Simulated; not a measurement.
# Trial structures of SrHfN2

SrHfN2 was placed in 9 structures, taken from a database of computed structures, borrowed from other compounds or built from prototypes, and relaxed with PBEsol and then r2SCAN+rVV10 in a plane-wave code, symmetry kept. Energies are static, from a final single point; gaps are the least over its mesh and special points. Computed values for non-magnetic cells; some structures come from databases, others from prototypes and may be hypothetical.

| start | ends in | volume (Å³/atom) | energy, r2SCAN+rVV10 (meV/atom) | gap, r2SCAN+rVV10 (eV) | shaken (PBEsol) |
| --- | --- | --- | --- | --- | --- |
| database cell R-3m (4 atoms) | R-3m | 14.15 | 5 | 0.59 | returns (8 atoms) |
| KCrO2 type (No. 194) | P6_3/mmc | 14.05 | 0 | 0.81 | returns (16 atoms) |
| database cell P4/nmm (8 atoms) | P4/nmm | 16.51 | 12 | 1.93 | returns (16 atoms) |
| MgZrN2 type (No. 141) | I4_1/amd | 14.36 | 255 | 0.28 | falls 156 meV |
| ordering on rocksalt | R-3m | 14.15 | 5 | 0.59 | returns (16 atoms) |
| LiScO2 type (No. 141) | I4_1/amd | 14.36 | 255 | 0.28 | falls 157 meV |
| ordering on rocksalt (b) | P4/mmm | 14.15 | 603 | metal | falls 408 meV |
| ordering on wurtzite | P3m1 | 18.06 | 297 | 1.86 | returns (16 atoms) |
| GaCuS2 type (No. 122) | I-42d | 17.32 | 96 | 2.68 | returns (16 atoms) |

Energies count from the lowest cell; the last column tells what a randomly displaced small cell does when relaxed without symmetry, which tests only the distortions that fit it.

The two lowest cells, from KCrO2 type (No. 194) and ordering on rocksalt, differ by 5 meV an atom, too little for a functional to decide. Other structures, not tried here, could lie lower.

The start from database cell R-3m (4 atoms) relaxes into the same structure as ordering on rocksalt. The start from MgZrN2 type (No. 141) relaxes into the same structure as LiScO2 type (No. 141). The falls are PBEsol's, in meV an atom on the shaken cell's own mesh; a cell that falls isn't a minimum, and its place in the table may change once it distorts.

The cells in order of energy (the first three):
- KCrO2 type (No. 194): P6_3/mmc, 14.05 Å³ an atom. Sr is surrounded by 6 N at 2.61 Å; Hf is surrounded by 6 N at 2.25 Å; N is surrounded by 3 Hf at 2.25 Å and 3 Sr at 2.61 Å.
- ordering on rocksalt: R-3m, 14.15 Å³ an atom. Around Sr lie 6 N at 2.62 Å; around Hf lie 6 N at 2.25 Å; around N lie 3 Hf at 2.25 Å and 3 Sr at 2.62 Å.
- database cell P4/nmm (8 atoms): P4/nmm, 16.51 Å³ an atom. Sr has 5 N at 2.52–2.85 Å; Hf has 5 N at 1.99–2.15 Å; N has 4 Hf at 2.15 Å; N has 1 Hf at 1.99 Å and 5 Sr at 2.52–2.85 Å.

The lowest symmetric cell:
```
CELL_PARAMETERS angstrom
3.31710 0.00000 0.00000
-1.65855 2.87269 0.00000
0.00000 0.00000 11.79524
ATOMIC_POSITIONS crystal
Sr 0.33333 0.66667 0.25000
Sr 0.66667 0.33333 0.75000
Hf 0.00000 0.00000 0.50000
Hf 0.00000 0.00000 0.00000
N 0.33333 0.66667 0.90052
N 0.66667 0.33333 0.09948
N 0.66667 0.33333 0.40052
N 0.33333 0.66667 0.59948
```

Spin-orbit coupling is left out, which matters wherever the heavy atoms make up the band edges.

Wall-clock times: r2SCAN+rVV10 single point (9 runs, 4 to 8 atoms), 8.3 to 38 s each on 2 threads; PBEsol relaxation (18 runs, 4 to 16 atoms), 7.5 s to 10 min each on 2 threads, plus one NVIDIA H100 GPU for 8 of the runs; r2SCAN+rVV10 relaxation (9 runs, 4 to 8 atoms), 25 to 97 s each on 2 threads. They ran on 2 threads of AMD EPYC 7R13 (Zen 3) or Arm Neoverse V2, plus one NVIDIA H100 GPU for 8 of the runs. This isn't a like-for-like benchmark. The hosts were shared, so the times are rough. The program was a development build.
